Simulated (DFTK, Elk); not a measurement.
# Fitting the PBEsol energy curve of Pt

The structure is cubic, space group Im-3m (No. 229). The conventional cell has a = 3.168 Å, b = 3.168 Å, c = 3.168 Å, α = 90.00°, β = 90.00°, γ = 90.00°. Pt (site symmetry m-3m) is surrounded by 8 Pt at 2.74 Å.

This isn't the form of Pt at room conditions, which is fcc.

The cell was scaled at fixed shape and fractions and run with DFTK, PseudoDojo SR PBEsol 0.4.1 standard (PBEsol), cutoff 1143 eV; PBEsol, k mesh 12 × 12 × 12 on the cell of 1 atom, fermi-dirac occupations of 0.05 eV, no spin polarisation, no spin-orbit coupling. Energies are those that the program minimises, any entropy of the smearing included. For a metal such a mesh isn't converged to the digits shown.

| V (Å³/atom) | energy over the lowest row (meV/atom) |
| --- | --- |
| 14.9498 | 2.21 |
| 15.2678 | 0.00 |
| 15.5859 | 8.92 |
| 15.9040 | 27.60 |
| 16.2221 | 54.79 |
| 16.5402 | ? |
| 16.8582 | 130.53 |

**Question.** Fit the third-order Birch-Murnaghan form, give V0, B0 and B′, and predict the energy left open.

**Answer.** With y = (V0/V)^(2/3), E = E0 + (9 V0 B0/16) [(y - 1)³ B′ + (y - 1)² (6 - 4y)]. Least squares through the rows shown give V0 = 15.1669 Å³/atom, E0 = -0.58 meV, B0 = 278.7 GPa (1 eV/Å³ = 160.218 GPa) and B′ = 5.36, with a largest miss of 0.01 meV. At V = 16.5402 the form with these constants gives 89.42 meV; the run gave 89.43 meV an atom. Other set-ups at this level, from all their volumes (Å³/atom, GPa): Elk, all-electron APW+lo, large basis: V0 15.199, B0 279.8.

The fitted minimum lies below the volume of the listed cell, so that cell is under tension at this level of theory. The large bulk modulus fits the bonding of a late 5d metal: extended d orbitals overlap strongly between neighbours, and the incompletely filled d band leaves some of its antibonding states empty, so cohesion remains substantial. On compression, the rising kinetic energy of the electrons and the repulsion between filled shells outgrow the bonding gain, which is why B′ is positive and the curve climbs more gently on expansion.

The open energy is recovered almost exactly, but it is an interpolation between computed neighbours and tests the smoothness of the curve more than the physics. Only one row lies on the compressed side of V0, so B′ rests largely on the expanded branch and is the least secure constant. The all-electron values are close, which suggests that the pseudopotential does little harm to the equation of state. A minimum under uniform scaling doesn't establish resistance to tetragonal shear, the distortion that leads from bcc towards fcc.

Wall time of the runs: PBEsol equation of state in Elk, 2.8 min on 2 threads of Arm Neoverse V2. The times give a sense of scale. The hosts were shared, so the times are rough.
